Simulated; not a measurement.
Debugging a supercell folding check of MgCd, space group Pm-3m (the DFT code, driven from Python).

Run as a notebook:

**Cell 1**
```python
import dft as az
from pymatgen.core import Lattice, Structure
from pymatgen.io.ase import AseAtomsAdaptor
from tabulate import tabulate
```

**Cell 2**
```python
pmg_structure = Structure(
    Lattice([[3.4730962, 0.0, 0.0], [0.0, 3.4730962, 0.0], [0.0, 0.0, 3.4730962]]),
    ['Mg', 'Cd'],
    [
        [0.5, 0.5, 0.5],
        [0.0, 0.0, 0.0],
    ],
)
structure = az.Crystal.from_ase(AseAtomsAdaptor.get_atoms(pmg_structure))
```

**Cell 3**
```python
len(structure.resolved().sites)
```
Output:
```text
2
```

**Cell 4**
```python
# the mesh shrinks as the cell grows, so that all cells sample the same points
mesh = (6, 6, 6)
rows = []
for repeats in [(1, 1, 1), (1, 1, 2)]:
    base = (
        structure.supercell(*repeats).calculation()
        .functional(az.Functional.PBESOL)
        .basis(420)
        .occupations(az.OccupationsMethod.FERMI_DIRAC)
        .scf(tolerance=1e-08)
        .correlation('mp2')
        .kpoints(*(k // n for k, n in zip(mesh, repeats)))
    )
    report = base.run(threads=1).report
    n = len(report['lattice']['sites'])
    rows.append((repeats, n, report['free_energy_ev'] / n, report['fermi_energy_ev'], report['n_kpoints'], report['n_symmetry_ops']))
print(tabulate(rows, headers=['repeats', 'atoms', 'F/atom eV', 'Fermi level eV', 'k-points', 'symmetry operations'], floatfmt='.4f', tablefmt='simple'))
```
Output:
```text
Traceback (most recent call last):
  File "<cell 4>", line 14, in <module>
    report = base.run(threads=1).report
             ~~~~~~~~^^^^^^^^^^^
  ...
dft.RefusalError: invalid value for `correlation`: it needs basis.gaussian or hamiltonian.integrals
```

Find the fault and give the corrected session.

The fault: a wavefunction method is asked of a plane-wave crystal. Mended:

```diff
--- before
+++ after
@@
         .scf(tolerance=1e-08)
-        .correlation('mp2')
         .kpoints(*(k // n for k, n in zip(mesh, repeats)))
```

Notebook, run cell by cell (the value of a cell's last expression is shown):

(earlier cells as before)

In [4]:
```python
# the mesh shrinks as the cell grows, so that all cells sample the same points
mesh = (6, 6, 6)
rows = []
for repeats in [(1, 1, 1), (1, 1, 2)]:
    base = (
        structure.supercell(*repeats).calculation()
        .functional(az.Functional.PBESOL)
        .basis(420)
        .occupations(az.OccupationsMethod.FERMI_DIRAC)
        .scf(tolerance=1e-08)
        .kpoints(*(k // n for k, n in zip(mesh, repeats)))
    )
    report = base.run(threads=1).report
    n = len(report['lattice']['sites'])
    rows.append((repeats, n, report['free_energy_ev'] / n, report['fermi_energy_ev'], report['n_kpoints'], report['n_symmetry_ops']))
print(tabulate(rows, headers=['repeats', 'atoms', 'F/atom eV', 'Fermi level eV', 'k-points', 'symmetry operations'], floatfmt='.4f', tablefmt='simple'))
```
```text
repeats      atoms    F/atom eV    Fermi level eV    k-points    symmetry operations
---------  -------  -----------  ----------------  ----------  ---------------------
(1, 1, 1)        2   -5048.1808           10.7643          20                     48
(1, 1, 2)        4   -5048.1808           10.7643          20                     32
```

Notes:
- Absolute energies stand on the zero of these potentials, so only differences at equal settings mean something.
- For a metal this k-point mesh is coarse: on a finer one energies can move by several to tens of meV an atom and pressures by half a GPa or more, differences at one mesh by less.
- This cell is a computed structure, which may not be the phase found in nature.
- The count of operations in a supercell holds its pure translations too, and an uneven repeat can lower the point group.
- It ran for 3.4 s on 1 thread of Arm Neoverse V2 (shared host), peak memory 0.44 GiB.
